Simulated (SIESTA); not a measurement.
Input of a SIESTA 5.4.2 run:

Contents of run.py:

```python
from ase.io import read
from ase.calculators.siesta import Siesta
from ase.units import Ry, GPa
from ase.optimize import BFGS
from ase.filters import FrechetCellFilter

atoms = read("Zn.cif")

fdf = {
    'SCFMustConverge': False,
    'OccupationFunction': 'FD',
    'ElectronicTemperature': '0.05 eV',
    'MaxSCFIterations': '120',
    'SCF.Mixer.Method': 'Pulay',
    'SCF.Mixer.Weight': '0.25',
    'SCF.Mixer.History': '8',
    'SCF.DM.Tolerance': '5.0e-05',
    'SCF.H.Tolerance': '1.0e-03 eV',
    'WriteForces': 'true',
    'Charge.Mulliken': 'end',
}
calc = Siesta(
    label="Zn",
    command="siesta < PREFIX.fdf > PREFIX.out",
    pseudo_path="pseudos",
    pseudo_qualifier="",
    xc=('VDW', 'LMKLL'),
    basis_set="DZP",
    mesh_cutoff=800 * Ry,
    energy_shift=0.02 * Ry,
    kpts=[12, 12, 12],
    spin="non-polarized",
    fdf_arguments=fdf,
)
atoms.calc = calc

opt = BFGS(FrechetCellFilter(atoms), trajectory="relax.traj")
converged = opt.run(fmax=0.04, steps=40)
print("converged:", converged)
print("cell (A):", atoms.cell.cellpar().round(5))
print("scaled positions:")
print(atoms.get_scaled_positions().round(6))
print(f"energy = {atoms.get_potential_energy():.6f} eV")
free = atoms.get_potential_energy(force_consistent=True)
print(f"free energy = {free:.6f} eV")
print("forces (eV/A):")
print(atoms.get_forces(apply_constraint=False).round(6))
print("stress (GPa, Voigt order, tension positive):", (atoms.get_stress() / GPa).round(4))
```

File Zn.cif:

```cif
data_Zn
_cell_length_a 2.71765180
_cell_length_b 2.71765180
_cell_length_c 2.71765180
_cell_angle_alpha 109.47122063
_cell_angle_beta 109.47122063
_cell_angle_gamma 109.47122063
_space_group_name_H-M_alt 'P1'
_space_group_name_Hall 'P 1'
_space_group_IT_number 1
loop_
_space_group_symop_operation_xyz
'x,y,z'
loop_
_atom_site_label
_atom_site_type_symbol
_atom_site_symmetry_multiplicity
_atom_site_Wyckoff_symbol
_atom_site_fract_x
_atom_site_fract_y
_atom_site_fract_z
_atom_site_occupancy
Zn1 Zn 1 a 0.0000000000 0.0000000000 0.0000000000 1
```

Potentials or basis: PseudoDojo 0.4 standard (PBE files), DZP (energy shift 0.02 Ry).

Launch:

```bash
$ python run.py
```

Problem. What does it give for the band gap on the k mesh?

Solution. None (metal or under the smearing width).

Problem. Estimate the relaxed volume.

Solution. 12.00 Å³/atom.

Problem. Predict the relaxed cell.

Solution. a = 2.498 Å, b = 2.498 Å, c = 2.498 Å, α = 109.46°, β = 109.46°, γ = 109.46°.

Problem. What does it give for the space group after relaxing (to 0.05 Å)?

Solution. Im-3m (No. 229).

Step by step:
| step | energy change (eV) | largest force (eV/Å) | pressure (GPa) | volume (Å³) |
| --- | --- | --- | --- | --- |
| 1 | 0.0000 | 0.0000 | -23.94 | 15.45 |
| 2 | -0.2110 | 0.0000 | -21.38 | 14.00 |
| 3 | 0.4647 | 0.0000 | 127.30 | 9.20 |
| 4 | -0.3438 | 0.0000 | -12.89 | 12.85 |
| 5 | -0.3803 | 0.0000 | -7.41 | 12.33 |
| 6 | -0.3848 | 0.0000 | 4.86 | 11.72 |
| 7 | -0.3888 | 0.0000 | 0.94 | 11.95 |
| 8 | -0.3889 | 0.0000 | 0.32 | 12.00 |

Caveat: semicore shells carry a single zeta, which can move pressures by several GPa and volumes by a few percent; the volume moved by over 15 %; the valence orbitals were made in a potential fitted to the semicore shell under them, which widens gaps by tenths of an eV or more; the potentials were made for another functional, which shifts forces and pressure; the basis of atomic orbitals isn't converged, which shifts pressures, moduli and gaps.

The vdW-DF2 cell relaxation behind this took 70 s of wall time on one thread of Arm Neoverse V2. The host was shared with other jobs, which can slow a run.
